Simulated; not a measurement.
# TiOs: a single-point run

Wanted: a converged single-point run for TiOs, and a check of what comes out. The structure is shown as the input types it.

Method: DFT, PBE, all-electron LAPW, scalar-relativistic.

### 1 The starting structure

Symmetry: Pm-3m, No. 221, cubic system. Conventional cell: a = 3.059 Å, b = 3.059 Å, c = 3.059 Å, α = 90.00°, β = 90.00°, γ = 90.00°. Ti (site symmetry m-3m) has 8 Os at 2.65 Å as nearest neighbours. Around Os (site symmetry m-3m) lie 8 Ti at 2.65 Å.

As a file:

```
Ti Os
1.0
     3.05933    0.00000    0.00000
     0.00000    3.05933    0.00000
     0.00000    0.00000    3.05933
Ti Os
1 1
Direct
  0.50000 0.50000 0.50000
  0.00000 0.00000 0.00000
```

### 2 The calculation

Input file input.yaml:

```yaml
crystal:
  lattice:
    - [3.0593282362, 0.0, 0.0]
    - [0.0, 3.0593282362, 0.0]
    - [0.0, 0.0, 3.0593282362]
  atoms:
    - { symbol: Ti, position: [0.5, 0.5, 0.5] }
    - { symbol: Os, position: [0.0, 0.0, 0.0] }
kpoints:
  mp_grid: { grid: [13, 13, 13] }
scf:
  occupations: { method: fixed }
  max_iter: 60
hamiltonian:
  xc: pbe
  pseudopotentials: { kind: all_electron, lapw: { basis_error: 0.0005 } }
output:
  forces: true
  stress: true
  eigenvalues: true
```

Started as:

```console
dft run input.yaml --threads 1 --pin off --max-ram 2048MiB --backend cpu --events-out ev --progress --plain --runs-dir out
```

What happens when this is run?

The program finished normally, with warnings (band overlap at count, metallic iterate). That alone doesn't make the input a sound one.

The suspect setting: scf.occupations.method is fixed; scf.occupations.width is missing. The risk: fixed occupations where they can't hold. The run converged, but that does not make its result sound.

Run again and compare: set scf.occupations.method to fermi_dirac and scf.occupations.width to 0.03.

Run times: of two timed runs behind this (inputs of 2 atoms), the shorter took 25 s of wall time and the longer 39 s, on one thread of Intel Xeon Platinum 8488C (Sapphire Rapids). The hosts were shared, so the times are rough. The program was a development build.
